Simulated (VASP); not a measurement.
# MgTe, self-consistent run: which settings are enough?

MgTe, P1 (no. 1), 36 atoms in the cell. PBE; PAW potentials Te, Mg (PBE set). VASP 6.6.1.

Wanted: energy within 2 meV/atom; forces within 0.01 eV/Å.

What the run is for: forces in a large cell; Cell repeated: 3 × 3 × 2.

POSCAR:
```
MgTe
1.0
    0.0000000000      9.6959964717      9.6959964717
    9.6959964717      0.0000000000      9.6959964717
    6.4639976478      6.4639976478      0.0000000000
Te Mg
18 18
Direct
    0.0871150000      0.0797360000      0.1264870000
    0.0868870000      0.0836100000      0.6224640000
    0.0812810000      0.4194740000      0.1257750000
    0.0809510000      0.4187750000      0.6234120000
    0.0857500000      0.7453910000      0.1311540000
    0.0783000000      0.7554430000      0.6329180000
    0.4134000000      0.0801610000      0.1315160000
    0.4187840000      0.0816370000      0.6262690000
    0.4189980000      0.4192500000      0.1184490000
    0.4177800000      0.4169450000      0.6229390000
    0.4155230000      0.7534950000      0.1253450000
    0.4175290000      0.7528180000      0.6270640000
    0.7471700000      0.0842500000      0.1259070000
    0.7492370000      0.0820830000      0.6217350000
    0.7511740000      0.4181960000      0.1188880000
[... 8 lines left out ...]
    0.0000220000      0.6703430000      0.4926220000
    0.3304440000     -0.0002580000      0.0036640000
    0.3340810000      0.0003810000      0.4940520000
    0.3338920000      0.3359450000     -0.0026920000
    0.3315460000      0.3330990000      0.5040310000
    0.3290240000      0.6689660000      0.0038310000
    0.3287970000      0.6687280000      0.5053070000
    0.6639610000      0.0032960000      0.0039890000
    0.6650450000      0.0005420000      0.4981670000
    0.6695240000      0.3312120000     -0.0039490000
    0.6658060000      0.3348190000      0.5014170000
    0.6692940000      0.6661330000     -0.0004130000
    0.6659470000      0.6669140000      0.5043760000
```

The series start from Plane-wave cutoff (eV): 230; Projection operators (LREAL): Auto, ROPT -0.00025; Precision mode (PREC): Normal; Parallel layout: defaults; Electronic algorithm: ALGO=Normal; Data layout and linear algebra: defaults. Each series keeps the choices made before it, and each single choice may use up half of a tolerance.

## Plane-wave cutoff (eV)

| Plane-wave cutoff (eV) | Energy less reference (meV/atom) | Forces, largest deviation (eV/Å) | SCF iterations |
|---|---|---|---|
| 180 | 3.4 | 0.006 | 14 |
| 200 | 1.9 | 0.007 | 14 |
| 230 | 1.2 | 0.007 | 14 |
| 260 | 0.6 | 0.004 | 16 |
| 320 (reference) | 0.0 | 0.000 | 16 |

Chosen: 260, the loosest value from which every tighter one stays within half of the tolerance.

## Projection operators (LREAL)

| Projection operators (LREAL) | Energy less reference (meV/atom) | Forces, largest deviation (eV/Å) | SCF iterations |
|---|---|---|---|
| Auto, ROPT -0.005 | -1.4 | 0.159 | 16 |
| Auto, ROPT -0.002 | -1.1 | 0.068 | 16 |
| Auto, ROPT -0.001 | 0.3 | 0.029 | 16 |
| Auto, ROPT -0.0005 | -0.2 | 0.009 | 16 |
| Auto, ROPT -0.00025 | -0.3 | 0.002 | 16 |
| Auto, ROPT -0.0001 | -0.2 | 0.002 | 16 |
| False (reference) | 0.0 | 0.000 | 16 |

Chosen: Auto, ROPT -0.00025.

## Precision mode (PREC)

| Precision mode (PREC) | Energy less reference (meV/atom) | Forces, largest deviation (eV/Å) | SCF iterations | Time (s) |
|---|---|---|---|---|
| SingleN | -5.8 | 0.034 | 14 | 40 |
| Normal | 0.1 | 0.003 | 16 | 56 |
| Accurate (reference) | 0.0 | 0.000 | 16 | 82 |

Chosen: Normal.

## Parallel layout

| Parallel layout | Energy less reference (meV/atom) | Forces, largest deviation (eV/Å) | SCF iterations | Time (s) |
|---|---|---|---|---|
| defaults | 0.0 | 0.000 | 16 | 56 |
| NCORE=2 | 0.0 | 0.000 | 14 | 32 |
| NCORE=4 | 0.0 | 0.000 | 14 | 30 |
| NCORE=8 | 0.0 | 0.000 | 14 | 28 |
| KPAR=2 | 0.0 | 0.000 | 14 | 32 |
| KPAR=2 NCORE=2 | 0.0 | 0.000 | 14 | 29 |
| KPAR=4 | 0.0 | 0.000 | 14 | 30 |
| KPAR=4 NCORE=2 | 0.0 | 0.000 | 14 | 31 |
| NPAR=2 | 0.0 | 0.000 | 14 | 29 |

Chosen: NCORE=8, the fastest of those that stay within half of the tolerance.

## Electronic algorithm

| Electronic algorithm | Energy less reference (meV/atom) | Forces, largest deviation (eV/Å) | SCF iterations | Time (s) |
|---|---|---|---|---|
| ALGO=Normal | 0.0 | 0.000 | 14 | 28 |
| ALGO=Fast | 0.0 | 0.000 | 22 | 35 |
| ALGO=VeryFast | 0.0 | 0.000 | 22 | 30 |
| ALGO=All ISEARCH=1 | 0.0 | 0.000 | 16 | 37 |

Chosen: ALGO=Normal; no other choice that stays within half of the tolerance saves 30 % of the time.

## Data layout and linear algebra

| Data layout and linear algebra | Energy less reference (meV/atom) | Forces, largest deviation (eV/Å) | SCF iterations | Time (s) |
|---|---|---|---|---|
| defaults | 0.0 | 0.000 | 14 | 28 |
| LPLANE=False | 0.0 | 0.000 | 14 | 42 |
| LSCALAPACK=False | 0.0 | 0.000 | 14 | 37 |
| LSCALU=True | 0.0 | 0.000 | 14 | 26 |

Chosen: defaults.

## All choices together

| Input | Energy less reference (meV/atom) | Forces, largest deviation (eV/Å) |
|---|---|---|
| the program's defaults (naive) | 2.2 | 0.007 |
| chosen settings | 0.3 | 0.002 |
| reference settings throughout | 0.0 | 0.000 |

The tolerance is met.

## The input

INCAR:
```
ALGO = Normal ; EDIFF = 1E-6
EFERMI = MIDGAP ; ENCUT = 260
GGA = PE ; GGA_COMPAT = False
ISIF = 2 ; ISMEAR = 0
ISYM = 0 ; LASPH = True
LCHARG = False ; LREAL = Auto
LWAVE = False ; NCORE = 8
NELM = 120 ; PREC = Normal
ROPT = -0.00025 -0.00025 ; SIGMA = 0.03
```

KPOINTS:
```
k-points
0
Gamma
  2 2 2
```

Commands:
```
cat potpaw_PBE.64/Te/POTCAR potpaw_PBE.64/Mg/POTCAR > POTCAR
mpirun -np 8 vasp_std > vasp.out
```

Limits: Only the k mesh 2 × 2 × 2 was run, so its error is untested.

The chosen input took VASP 6.6.1 28 s on 8 cores (Intel Xeon 6975P-C (Granite Rapids)), a shared host.

## An input that fails: Gamma-only program on a mesh of k points

VASP's message: You are using the Gamma-point-only version with more than one k-point or some other non-Gamma k-point.

Changes against the starting input:
```
- NELM = 120
+ NELM = 98
- vasp_std
+ vasp_gam
(KPOINTS)
-k-points
+Automatic mesh
+  0 0 0
```
